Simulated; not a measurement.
ZrO2 (Pnma) from a database structure was relaxed with 3 functionals in a plane-wave code, cell and atoms free, the symmetry of the start kept (meshes: PBE 4×6×4, r2SCAN 4×6×4, PBEsol 4×6×4). No spin polarisation and no zero-point or thermal motion.

The r2SCAN result:
```cif
data_structure
_symmetry_space_group_name_H-M 'Pnma'
_symmetry_Int_Tables_number 62
_cell_length_a 7.6756
_cell_length_b 3.4463
_cell_length_c 5.4180
_cell_angle_alpha 90.000
_cell_angle_beta 90.000
_cell_angle_gamma 90.000
_cell_volume 143.32
loop_
_atom_site_label
_atom_site_type_symbol
_atom_site_symmetry_multiplicity
_atom_site_Wyckoff_symbol
_atom_site_fract_x
_atom_site_fract_y
_atom_site_fract_z
_atom_site_occupancy
Zr1 Zr 4 c 0.83071 0.25000 0.14453 1
O1 O 4 c 0.10988 0.25000 0.10801 1
O2 O 4 c 0.35644 0.75000 0.12981 1
```

Space group Pnma (No. 62), orthorhombic; conventional cell a = 7.676 Å, b = 3.446 Å, c = 5.418 Å, 11.94 Å³ an atom. Zr is surrounded by 7 O at 2.07–2.25 Å; O is surrounded by 4 Zr at 2.15–2.25 Å; O is surrounded by 3 Zr at 2.07–2.12 Å.

(1) Order the functionals by the relaxed volume, smallest first.
A. PBEsol
B. r2SCAN
C. PBE

(2) What lattice does PBEsol give?

(3) What lattice does PBE give?

(4) Held at the r2SCAN cell, what mean stress does PBE find, and does its sign point to its own minimum?

Results:

(1) A (11.77 Å³/atom), B (11.94 Å³/atom), C (12.17 Å³/atom).

(2) a = 7.646 Å, b = 3.425 Å, c = 5.394 Å; the volume differs by -1.4 % from r2SCAN's. Around Zr lie 7 O at 2.06–2.23 Å; around O lie 4 Zr at 2.15–2.23 Å; around O lie 3 Zr at 2.06–2.11 Å.

(3) a = 7.728 Å, b = 3.465 Å, c = 5.453 Å; the volume differs by +1.9 % from r2SCAN's. Zr has 7 O at 2.07–2.26 Å; O has 4 Zr at 2.16–2.26 Å; O has 3 Zr at 2.07–2.13 Å.

(4) Yes. PBE +3.46 GPa, and its relaxed volume is +1.9 % from r2SCAN's. Compression counts positive, so a positive stress asks for a larger cell.

Wall time of the runs with 12 atoms in the input: PBE band structure, 6.7 s; r2SCAN relaxation, 23 s; PBEsol relaxation, 24 s; PBE relaxation, 39 s. They ran on one NVIDIA H100 GPU, with 2 threads of AMD EPYC 7R13 (Zen 3). The times give a sense of scale, and aren't a controlled comparison. The hosts were shared, and the program was a development build.
